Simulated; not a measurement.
Input and command of a calculation (plane waves; scalar-relativistic PAW potentials unless the input names others):

```yaml
crystal:
  lattice:
    - [2.5303161813, 0.0, 0.0]
    - [-1.2651580907, 2.1913180926, 0.0]
    - [0.0, 0.0, 7.0576618]
  atoms:
    - { symbol: C, position: [0.0, 0.0, -0.0147275405] }
    - { symbol: C, position: [0.0, 0.0, 0.4852724595] }
    - { symbol: C, position: [0.3333333333, 0.6666666667, 0.0197275405] }
    - { symbol: C, position: [0.6666666667, 0.3333333333, 0.5197275405] }
basis:
  ecutwfc: 420
kpoints:
  mp_grid: { grid: [21, 21, 6] }
hamiltonian:
  xc: pbe
scf:
  occupations: { method: fermi_dirac, width: 1.0 }
  max_iter: 100
output:
  forces: true
  eigenvalues: true
  stress: true
```

```bash
dft run input.yaml --threads 1 --pin off --max-ram 1331MiB --backend cpu --events-out ev --progress --plain --runs-dir out
```

Abridged log:
```
band count auto-derived: 17 (N_el = 16.0; filled up to band 8; 12 by the electrons, moments and atoms)
Pseudopotentials: kind: paw
Pseudopotential: C, paw, valence charge 4, recommended cutoff 420 eV (normal)
Functional definition: PBE
Crystal: 4 atoms, lattice volume = 39.133 Å³
Basis set: ecut = 420 eV, 785 PW (Γ), exchange–correlation on 36×36×96 points (8 copies of the dense FFT grid, shifted against one another)
Bands: 17, of which v1, the nominal top of the filled ones, is band 8 counted from 1 (7 counted from 0)
Symmetry: 12 space group operations
Space group: P63mc (ITA 186), of the structure as read, at distance tolerance 3.4e-5 Å
k-points: 192 of 2646 (time reversal used)
Initial density: superposition of atomic densities (neutral atoms: chi_scale 0, normalization atom), corrected by the library's trained network
Initial wavefunctions: pseudopotential atomic-orbital guess
Functional: x = pbe(κ = 0.804, μ = 0.21951497), c = pbe(β = 0.06672455)
SCF iter   1: F=—  HF=-1003.287005 eV  |F-HF|=—  |Δ(HF+E_count)|=         —  Δρ=4.33e-3  dr2=3.91e-3  ethr=1.77e-3  ⟨swp⟩=5.1  Hψ=15281  notcnv=0
SCF iter   2: F=—  HF=-1003.286928 eV  |F-HF|=—  |Δ(HF+E_count)|=   7.71e-5  Δρ=2.37e-3  dr2=1.54e-3  ethr=2.44e-5  ⟨swp⟩=1.5  Hψ=5176  notcnv=0
SCF iter   3: F=—  HF=-1003.286842 eV  |F-HF|=—  |Δ(HF+E_count)|=   8.54e-5  Δρ=3.75e-4  dr2=3.77e-5  ethr=9.61e-6  ⟨swp⟩=3.0  Hψ=5116  notcnv=0
SCF iter   4: F=—  HF=-1003.286862 eV  |F-HF|=—  |Δ(HF+E_count)|=   1.97e-5  Δρ=1.11e-4  dr2=2.98e-6  ethr=2.35e-7  ⟨swp⟩=2.3  Hψ=4886  notcnv=0
SCF iter   5: F=—  HF=-1003.286864 eV  |F-HF|=—  |Δ(HF+E_count)|=   2.04e-6  Δρ=1.50e-5  dr2=1.23e-7  ethr=1.86e-8  ⟨swp⟩=2.6  Hψ=5531  notcnv=0
SCF iter   6: F=-1003.286864 eV  HF=-1003.286864 eV  |F-HF|=1.24e-8  |Δ(HF+E_count)|=   3.34e-8  Δρ=6.34e-6  dr2=2.07e-8  ethr=6.25e-10  ⟨swp⟩=4.8  Hψ=11353  notcnv=0
SCF 1 converged in 6 iterations: F = -1003.286864 eV  dr2 = 2.07e-8
SCF converged after 6 iterations
Free energy (F): -1003.286864 eV
Harris-Foulkes:  -1003.286864 eV  (|F-HF|=1.24e-8)
Internal energy: -1001.341657 eV  (E = F + TS)
E sigma→0 (E₀):  -1002.314260 eV
Entropy (-TS):   -1.945207 eV (-486.302 meV/atom)
Fermi energy:    5.704550 eV
--- Forces (eV/Å), atoms counted from 1 ---
  atom   1  C      0.00000000     0.00000000     3.55249509
  atom   2  C      0.00000000     0.00000000     3.55249509
  atom   3  C      0.00000000     0.00000000    -3.55255761
  atom   4  C      0.00000000     0.00000000    -3.55255761
--- Stress (GPa, compression-positive) ---
      -20.871686       0.000000       0.000000
        0.000000     -20.871686       0.000000
        0.000000       0.000000      -5.369512
  P = ⅓ Tr σ = -15.7043 GPa (-157.043 kbar)
```

What should be changed?

The fault is a smearing of electronvolts (scf.occupations: {"method": "gaussian", "width": 0.1} → {"method": "fermi_dirac", "width": 1.0}, the first being the value of the sound run). Setting it back cures it. The run converged all the same, with an energy at zero smearing 67.20 meV/atom above the reference's, pressure -15.70 GPa, largest force 3.553 eV/Å, no gap on the mesh, so convergence alone doesn't show that an input is right. A reference run from the same start on usual settings converged with pressure -19.13 GPa, largest force 4.063 eV/Å, no gap on the mesh.

Run times: of two timed runs behind this (inputs of 4 atoms), the shorter needed 8.3 s of wall time and the longer 10 s, on one thread (processor not recorded). For example: PBE single point, 8.3 s. The program was a development build.
